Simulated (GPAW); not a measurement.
The system is TiP.

```
Ti P
1.0
     4.23391    0.00000    0.00000
    -2.11696    3.66667    0.00000
     0.00000    0.00000    4.87092
Ti P
2 2
Direct
  0.33333 0.66667 0.25000
  0.66667 0.33333 0.75000
  0.66667 0.33333 0.25000
  0.33333 0.66667 0.75000
```

The cell comes from a database or a generator and needn't be the stable form of this composition.

Base run:

- Program: GPAW 26.7.0
- Functional: PBEsol
- Potentials or basis: PAW data sets generated in the run's folder for this functional
- Cutoff: 600 eV
- Basis: pw
- k mesh: 6 × 6 × 5
- Occupations: fermi-dirac, width 0.05 eV
- Spin: no spin polarisation
- Hubbard terms: Ti d U = 2 eV

Its results: pressure -2.0 GPa.

Question: After a change of settings the same cell gave: pressure -0.4 GPa. Which change was it?
A. hubbard terms from Ti d U = 2 eV to Ti d U = 6 eV
B. hubbard terms from Ti d U = 2 eV to Ti d U = 4 eV
C. hubbard terms from Ti d U = 2 eV to none

Answer: B.

Caveats: U without spin polarisation on a metal has little footing; the U is typed as a test and isn't derived for this compound.

Wall time of the runs with 4 atoms in the input: PBEsol band structure, 2.1 min; PBEsol+U band structure (6 runs), 2.1 to 2.7 min each. They ran on one thread of Arm Neoverse V2. This isn't a like-for-like benchmark. The hosts were shared with other jobs, which can slow a run.
